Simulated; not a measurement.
The system is SbAs.

```
Sb As
1.0
     2.03271    1.17359    3.71659
    -2.03271    1.17359    3.71659
     0.00000   -2.34718    3.71659
Sb As
1 1
Cartesian
  0.0000 0.0000 8.5954
  0.0000 0.0000 2.5544
```

The cell is a database's computed one.

| Quantity | Value |
| --- | --- |
| Program | unnamed code |
| Task | relaxation of cell and atoms |
| Functional | PBEsol0 |
| Potentials or basis | built-in PAW |
| Cutoff | 420 eV (not typed: the program's choice for these potentials) |
| k mesh | 4 × 4 × 4 |
| Occupations | fermi-dirac, width 0.05 eV |
| Spin | no spin polarisation |

At the start: volume 26.60 Å³/atom.

**Question.** Where does the relaxation end?

**Answer.** It ends after 7 steps and the volume is 25.07 Å³/atom (-5.7 %); space group R3m (No. 160, to 0.05 Å).

Step by step:
| step | energy change (eV) | largest force (eV/Å) | volume (Å³) |
| --- | --- | --- | --- |
| 1 | 0.0000 | 0.4655 | 53.20 |
| 2 | -0.0369 | 0.0215 | 51.40 |
| 3 | -0.0442 | 0.0320 | 49.90 |
| 4 | -0.0450 | 0.0489 | 50.17 |
| 5 | -0.0454 | 0.0142 | 50.10 |
| 6 | -0.0454 | 0.0012 | 50.14 |
| 7 | -0.0446 | 0.0012 | 50.14 |

Final structure:
```cif
data_structure
_symmetry_space_group_name_H-M 'P 1'
_symmetry_Int_Tables_number 1
_cell_length_a 4.2274
_cell_length_b 4.2274
_cell_length_c 4.2274
_cell_angle_alpha 57.336
_cell_angle_beta 57.336
_cell_angle_gamma 57.336
_cell_volume 50.14
loop_
_atom_site_label
_atom_site_type_symbol
_atom_site_fract_x
_atom_site_fract_y
_atom_site_fract_z
_atom_site_occupancy
Sb1 Sb 0.77120 0.77120 0.77120 1
As1 As 0.22881 0.22881 0.22881 1
```

Caveat: the k mesh is coarse (spacing up to 0.47 Å⁻¹), so the values aren't converged, least of all with exact exchange; the plane-wave basis is chosen anew once the cell has moved, so the energies of steps on either side of that aren't comparable; the PAW data sets come from PBE, with cores solved anew for the run's functional, which leaves a small shift of forces and pressure.

Timing: the PBEsol0 cell relaxation behind this (2 atoms in its input) took 4.6 min of wall time on 2 threads of Intel Xeon at 2.5 GHz (Skylake/Cascade Lake), with a peak memory of 0.91 GiB. Command: `dft run input.yaml --threads 2 --pin off --max-ram 5632MiB --backend cpu --events-out ev --progress --plain --runs-dir out`. The host was shared, and the program was a development build.
